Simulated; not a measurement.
# Sn2Pt (Fm-3m): notebook

Runs on Sn2Pt. Level: r2SCAN. Tasks: single point, equation of state.

Program: an electronic-structure code. These are calculated values, not measurements. Logs are shortened: lines on timing, memory, paths and dates and some standing lists are left out, and cuts for length are marked.

## 1. The crystal as given

Symmetry: Fm-3m, No. 225, cubic system. The conventional cell has a = 6.425 Å, b = 6.425 Å, c = 6.425 Å, α = 90.00°, β = 90.00°, γ = 90.00°. Pt (site symmetry m-3m) has 8 Sn at 2.78 Å as nearest neighbours. Sn (site symmetry -43m) is surrounded by 4 Pt at 2.78 Å.

## 2. Single point, r2SCAN, 20.78 Å³/atom (volume scaled by 0.94)

input.yaml reads:

```yaml
crystal:
  lattice:
    - [0.0, 3.1469203742, 3.1469203742]
    - [3.1469203742, 0.0, 3.1469203742]
    - [3.1469203742, 3.1469203742, 0.0]
  atoms:
    - { symbol: Pt, position: [0.0, 0.0, 0.0] }
    - { symbol: Sn, position: [0.75, 0.75, 0.75] }
    - { symbol: Sn, position: [0.25, 0.25, 0.25] }
hamiltonian:
  xc: r2scan
  pseudopotentials: { kind: paw }
kpoints:
  mp_grid: { grid: [7, 7, 7] }
scf:
  occupations: { method: fermi_dirac, width: 0.05 }
output:
  forces: true
  stress: true
  eigenvalues: true
```

Potentials or basis: built-in PAW.

Run with:

```console
> dft run input.yaml --threads 2 --pin off --max-ram 5632MiB --backend cpu --events-out ev --progress --plain --runs-dir out
```

What it wrote:

```text
Warning: RAYON_NUM_THREADS=2 ignored (pool sized by the plan → 2); use --threads N
Engine: dft, aarch64-unknown-linux-gnu
Pseudopotentials: kind: paw
Pseudopotential: Pt, paw, valence charge 18, recommended cutoff 500 eV (meta_gga), Pt.paw
Pseudopotential: Sn, paw, valence charge 14, recommended cutoff 500 eV (meta_gga), Sn.paw
Functional definition: r2SCAN
  parameter k0 = 0.174
  parameter k1 = 0.065
  parameter a1 = 4.9479
  exchange = r2scan_x(k0 = k0, k1 = k1, a1 = a1)
  correlation = r2scan_c
Crystal: 3 atoms, lattice volume = 62.329 Å³
Basis set: ecut = 500 eV, 1591 PW (Γ), exchange–correlation on 144×144×144 points (64 copies of the dense FFT grid, shifted against one another)
Bands: 28, of which v1, the nominal top of the filled ones, is band 23 counted from 1 (22 counted from 0)
Symmetry: 48 space group operations
Space group: Fm-3m (ITA 225), of the structure as read, at distance tolerance 4.0e-5 Å
k-points: 20 of 343
Non-local potential: Pt, projectors of the file, l = 0: 3, l = 1: 2, l = 2: 2, l = 3: 1
Non-local potential: Sn, projectors of the file, l = 0: 2, l = 1: 2, l = 2: 2, l = 3: 2
PAW form: soft (Blöchl's): semilocal exchange-correlation on the pseudo side does not see the compensation charge
PAW frozen core: Pt, regenerated for the run's functional (the file was generated under x = pbe(κ = 0.804, μ = 0.2195149727645171), c = pbe(β = 0.06672455060314922))
PAW frozen core: Sn, regenerated for the run's functional (the file was generated under x = pbe(κ = 0.804, μ = 0.2195149727645171), c = pbe(β = 0.06672455060314922))
PAW one-centre angular grid: Pt, 590 points (default); XC on 160 Gauss nodes
PAW one-centre angular grid: Sn, 590 points (default); XC on 249 of its mesh's 2787 points in the sphere
Initial density: superposition of atomic densities (neutral atoms: chi_scale 0, normalization atom), corrected by the library's trained network
Initial wavefunctions: pseudopotential atomic-orbital guess
Functional: x = r2scan, c = r2scan; τ floored in thin density (d = 2e-4 eV/Å³)
SCF iter   1: F=—  HF=-24615.173714 eV  |F-HF|=—  |Δ(HF+E_count)|=         —  Δρ=1.18e-2  dr2=1.35e-1  dr2_τ=3.60e-2  ethr=1.77e-3  ⟨swp⟩=6.3  Hψ=2422  notcnv=0
preconditioner: auto → LDOS  [metal: Δε(μ)=0.104 eV  Ē_g=18.362 eV  σ=0.050 eV  W_gap=0.44  n_scr=14 (ndim 8)  ℏωp=29.0 eV  f_vac=0.037  D(μ)=1.11/eV (n_scr^D=8)  β→1.0]
SCF iter   2: F=—  HF=-24615.183087 eV  |F-HF|=—  |Δ(HF+E_count)|=   9.37e-3  Δρ=8.84e-3  dr2=5.40e-2  dr2_τ=1.68e-2  ethr=2.94e-4  ⟨swp⟩=2.1  Hψ=968  notcnv=0  defer=3
SCF iter   3: F=—  HF=-24615.172530 eV  |F-HF|=—  |Δ(HF+E_count)|=   1.06e-2  Δρ=1.52e-3  dr2=2.02e-3  dr2_τ=1.75e-4  ethr=1.17e-4  ⟨swp⟩=2.0  Hψ=1081  notcnv=0  defer=3
SCF iter   4: F=—  HF=-24615.172278 eV  |F-HF|=—  |Δ(HF+E_count)|=   2.52e-4  Δρ=1.77e-4  dr2=1.79e-5  dr2_τ=7.63e-7  ethr=4.40e-6  ⟨swp⟩=2.0  Hψ=666  notcnv=0  defer=3
SCF iter   5: F=—  HF=-24615.172286 eV  |F-HF|=—  |Δ(HF+E_count)|=   7.42e-6  Δρ=5.40e-5  dr2=9.72e-7  dr2_τ=7.86e-8  ethr=3.90e-8  ⟨swp⟩=2.0  Hψ=919  notcnv=0  defer=3
SCF iter   6: F=-24615.172286 eV  HF=-24615.172286 eV  |F-HF|=1.62e-8  |Δ(HF+E_count)|=   5.21e-7  Δρ=1.19e-5  dr2=8.65e-8  dr2_τ=2.58e-9  ethr=2.17e-10  ⟨swp⟩=6.8  Hψ=2663  notcnv=0
SCF 1 converged in 6 iterations: F = -24615.172286 eV  dr2 = 8.65e-8
SCF converged after 6 iterations
Free energy (F): -24615.172286 eV
Harris-Foulkes:  -24615.172286 eV  (|F-HF|=1.62e-8)
Internal energy: -24615.159445 eV  (E = F + TS)
E sigma→0 (E₀):  -24615.165865 eV
Entropy (-TS):   -0.012842 eV (-4.281 meV/atom)
Fermi energy:    15.966262 eV
--- Per-component energies (eV) ---
  E_band       = -353.200402
  E_kinetic    = 1019.657361
  E_local      = -3636.045829  (includes V_loc(G=0)·N_el)
  E_nonlocal   = 136.304823
  E_hartree    = 1838.728984
  E_xc         = -1002.506013
  E_vxc        = -551.930413  (∫ρ·V_xc dr)
  E_paw        = -17803.854262  (= ΣΔE_a)
  E_vpaw       = -1034.090079  (= ΣTr[D̂ρ^β])
  E_aug_tail   = 0.000135  (compensation charges beyond the density's cutoff)
  E_vtau       = 35.426323  (kinetic-family band-sum trace: ∫τ·v_τ [+ j·A + Jᵃ·Aᵃ] dr)
  E_ewald      = -5168.683788
  E_core_change = 1.239145  (= ΣΔE_core)
  E_smearing   = -0.012842  (= −TS)
  E_closure    = 0.000000  (closes the sum)
  Σ components = -24615.172286   (vs F -24615.172286, Δ=0.00e0)
--- Forces (eV/Å), atoms counted from 1 ---
  atom   1  Pt    -0.00000000     0.00000000    -0.00000000
  atom   2  Sn    -0.00000000     0.00000000     0.00000000
  atom   3  Sn    -0.00000000    -0.00000000    -0.00000000
  max |Σ_I F_I| component: 7.40e-17 eV/Å
--- Stress (GPa, compression-positive) ---
       11.955785       0.000000      -0.000000
        0.000000      11.955785       0.000000
       -0.000000       0.000000      11.955785
  P = ⅓ Tr σ = 11.9558 GPa (119.558 kbar)
--- Band table (eV; the first three rows and the last of 20) ---
  k-point 0: bands = ["-85.5721", "-39.2204", "-39.2204", "-39.2204", "-7.0730", "-7.0730", "-6.9412", "-6.9412", "-6.9412", "-6.7551", "-6.7551", "-6.7551", "-6.6030", "-6.6030", "2.8596", "9.7402", "9.7402", "9.7402", "11.5959", "11.5959", "13.4048", "18.5165", "18.5165", "18.5165", "18.7329", "18.7329", "18.7329", "20.0739"]
  k-point 1: bands = ["-85.5720", "-39.2206", "-39.2204", "-39.2204", "-7.0502", "-7.0502", "-6.9385", "-6.9317", "-6.9317", "-6.7637", "-6.7637", "-6.7606", "-6.6273", "-6.6273", "3.1294", "9.1673", "9.8587", "9.8587", "11.5373", "11.5373", "13.8988", "15.9489", "17.3041", "17.3041", "19.0913", "19.2388", "19.2388", "20.1990"]
  k-point 2: bands = ["-85.5720", "-39.2210", "-39.2204", "-39.2204", "-6.9862", "-6.9862", "-6.9226", "-6.9050", "-6.9050", "-6.7882", "-6.7882", "-6.7833", "-6.6942", "-6.6942", "3.9067", "8.0777", "10.1134", "10.1134", "11.4895", "11.4895", "12.7449", "15.8202", "16.0074", "16.0074", "18.2230", "19.0712", "19.0712", "21.2133"]
  k-point 19: bands = ["-85.5720", "-39.2212", "-39.2210", "-39.2206", "-6.9669", "-6.9549", "-6.9278", "-6.8898", "-6.8451", "-6.8373", "-6.8100", "-6.7813", "-6.7359", "-6.7105", "6.7850", "6.9414", "8.9537", "9.8493", "11.1748", "11.3664", "11.7419", "12.0418", "13.3316", "17.4745", "19.1947", "20.4754", "21.7863", "22.4797"]
```

It took 2.7 s on 2 threads of Arm Neoverse V2, shared host; peak memory 0.55 GiB.

What came out:

```
Free energy            : -24615.1723 eV
Pressure               : 12.0 GPa
Band gap on the k mesh : none (metal or under the smearing width)
```

Caveat: the PAW data sets come from PBE, with cores solved anew for the run's functional, which leaves a small shift of forces and pressure.

## 3. Single point, r2SCAN, 21.22 Å³/atom (volume scaled by 0.96)

input.yaml: that of step 2 with these lines changed.

```diff
@@ -2,5 +2,5 @@
   lattice:
-    - [0.0, 3.1469203742, 3.1469203742]
-    - [3.1469203742, 0.0, 3.1469203742]
-    - [3.1469203742, 3.1469203742, 0.0]
+    - [0.0, 3.1690825155, 3.1690825155]
+    - [3.1690825155, 0.0, 3.1690825155]
+    - [3.1690825155, 3.1690825155, 0.0]
   atoms:
@@ -20 +20,5 @@
   eigenvalues: true
+  write_density: true
+  write_potential: true
+  elf: true
+  volumetric_format: npy
```

Potentials or basis: built-in PAW.

Run with:

```console
> dft run input.yaml --threads 2 --pin off --max-ram 5632MiB --backend cpu --events-out ev --progress --plain --runs-dir out
```

It took 3.4 s on 2 threads of Arm Neoverse V2, shared host; peak memory 0.56 GiB.

The run converged. Its results:

```yaml
Free_energy: -24615.2577 eV
Pressure: 8.7 GPa
Band_gap_on_the_k_mesh: none (metal or under the smearing width)
```

Caveat: the PAW data sets come from PBE, with cores solved anew for the run's functional, which leaves a small shift of forces and pressure.

## 4. Single point, r2SCAN, 21.66 Å³/atom (volume scaled by 0.98)

input.yaml: that of step 3 with these lines changed.

```diff
@@ -2,5 +2,5 @@
   lattice:
-    - [0.0, 3.1690825155, 3.1690825155]
-    - [3.1690825155, 0.0, 3.1690825155]
-    - [3.1690825155, 3.1690825155, 0.0]
+    - [0.0, 3.1909389477, 3.1909389477]
+    - [3.1909389477, 0.0, 3.1909389477]
+    - [3.1909389477, 3.1909389477, 0.0]
   atoms:
```

Run with:

```console
> dft run input.yaml --threads 2 --pin off --max-ram 5632MiB --backend cpu --events-out ev --progress --plain --runs-dir out
```

Wall time 3.5 s (2 threads of Arm Neoverse V2, shared host); peak memory 0.56 GiB.

The run converged. Its results:

| Item | Value |
| --- | --- |
| Free energy | -24615.3178 eV |
| Pressure | 5.8 GPa |
| Band gap on the k mesh | none (metal or under the smearing width) |

Caveat: the PAW data sets come from PBE, with cores solved anew for the run's functional, which leaves a small shift of forces and pressure.

## 5. Single point, r2SCAN, 22.10 Å³/atom

input.yaml: that of step 4 with these lines changed.

```diff
@@ -2,5 +2,5 @@
   lattice:
-    - [0.0, 3.1909389477, 3.1909389477]
-    - [3.1909389477, 0.0, 3.1909389477]
-    - [3.1909389477, 3.1909389477, 0.0]
+    - [0.0, 3.2125, 3.2125]
+    - [3.2125, 0.0, 3.2125]
+    - [3.2125, 3.2125, 0.0]
   atoms:
@@ -20,5 +20 @@
   eigenvalues: true
-  write_density: true
-  write_potential: true
-  elf: true
-  volumetric_format: npy
```

Run with:

```console
> dft run input.yaml --threads 2 --pin off --max-ram 5632MiB --backend cpu --events-out ev --progress --plain --runs-dir out
```

Wall time 2.8 s (2 threads of Arm Neoverse V2, shared host); peak memory 0.56 GiB.

The run converged. Its results:

```
Free energy            : -24615.3551 eV
Pressure               : 3.2 GPa
Band gap on the k mesh : none (metal or under the smearing width)
```

Caveat: the PAW data sets come from PBE, with cores solved anew for the run's functional, which leaves a small shift of forces and pressure.

## 6. Single point, r2SCAN, 22.54 Å³/atom (volume scaled by 1.02)

input.yaml: that of step 5 with these lines changed.

```diff
@@ -2,5 +2,5 @@
   lattice:
-    - [0.0, 3.2125, 3.2125]
-    - [3.2125, 0.0, 3.2125]
-    - [3.2125, 3.2125, 0.0]
+    - [0.0, 3.2337754545, 3.2337754545]
+    - [3.2337754545, 0.0, 3.2337754545]
+    - [3.2337754545, 3.2337754545, 0.0]
   atoms:
```

Potentials or basis: built-in PAW.

Run with:

```console
> dft run input.yaml --threads 2 --pin off --max-ram 5632MiB --backend cpu --events-out ev --progress --plain --runs-dir out
```

It took 3 s on 2 threads of Arm Neoverse V2, shared host; peak memory 0.56 GiB.

It converged, with:

```
Free energy            : -24615.3719 eV
Pressure               : 0.9 GPa
Band gap on the k mesh : none (metal or under the smearing width)
```

Caveat: the PAW data sets come from PBE, with cores solved anew for the run's functional, which leaves a small shift of forces and pressure.

## 7. Single point, r2SCAN, 22.99 Å³/atom (volume scaled by 1.04)

input.yaml: that of step 6 with these lines changed.

```diff
@@ -2,5 +2,5 @@
   lattice:
-    - [0.0, 3.2337754545, 3.2337754545]
-    - [3.2337754545, 0.0, 3.2337754545]
-    - [3.2337754545, 3.2337754545, 0.0]
+    - [0.0, 3.2547745848, 3.2547745848]
+    - [3.2547745848, 0.0, 3.2547745848]
+    - [3.2547745848, 3.2547745848, 0.0]
   atoms:
```

Run with:

```console
> dft run input.yaml --threads 2 --pin off --max-ram 5632MiB --backend cpu --events-out ev --progress --plain --runs-dir out
```

Wall time 2.9 s (2 threads of Arm Neoverse V2, shared host); peak memory 0.56 GiB.

The run converged. Its results:

* Free energy: -24615.3704 eV
* Pressure: -1.2 GPa
* Band gap on the k mesh: none (metal or under the smearing width)

Caveat: the PAW data sets come from PBE, with cores solved anew for the run's functional, which leaves a small shift of forces and pressure.

## 8. Single point, r2SCAN, 23.43 Å³/atom (volume scaled by 1.06)

input.yaml: that of step 7 with these lines changed.

```diff
@@ -2,5 +2,5 @@
   lattice:
-    - [0.0, 3.2547745848, 3.2547745848]
-    - [3.2547745848, 0.0, 3.2547745848]
-    - [3.2547745848, 3.2547745848, 0.0]
+    - [0.0, 3.275506192, 3.275506192]
+    - [3.275506192, 0.0, 3.275506192]
+    - [3.275506192, 3.275506192, 0.0]
   atoms:
```

Run with:

```console
> dft run input.yaml --threads 2 --pin off --max-ram 5632MiB --backend cpu --events-out ev --progress --plain --runs-dir out
```

It took 3.1 s on 2 threads of Arm Neoverse V2, shared host; peak memory 0.56 GiB.

It converged, with:

| Item | Value |
| --- | --- |
| Free energy | -24615.3524 eV |
| Pressure | -3.1 GPa |
| Band gap on the k mesh | none (metal or under the smearing width) |

Caveat: the PAW data sets come from PBE, with cores solved anew for the run's functional, which leaves a small shift of forces and pressure.

## 9. Equation of state, r2SCAN

Potentials or basis: built-in PAW.

This step only gathers the single runs of the series.

Results:

- Equilibrium volume: 22.73 Å³/atom
- Bulk modulus: 109 GPa
- Pressure derivative of the bulk modulus: 4.5

Energy against volume, from the lowest point:
| volume (Å³/atom) | energy (meV/atom) |
| --- | --- |
| 20.776 | 66.54 |
| 21.218 | 38.07 |
| 21.660 | 18.04 |
| 22.102 | 5.61 |
| 22.544 | 0.00 |
| 22.986 | 0.52 |
| 23.428 | 6.50 |

Caveat: the PAW data sets were made with another functional, which shifts forces and pressure a little.
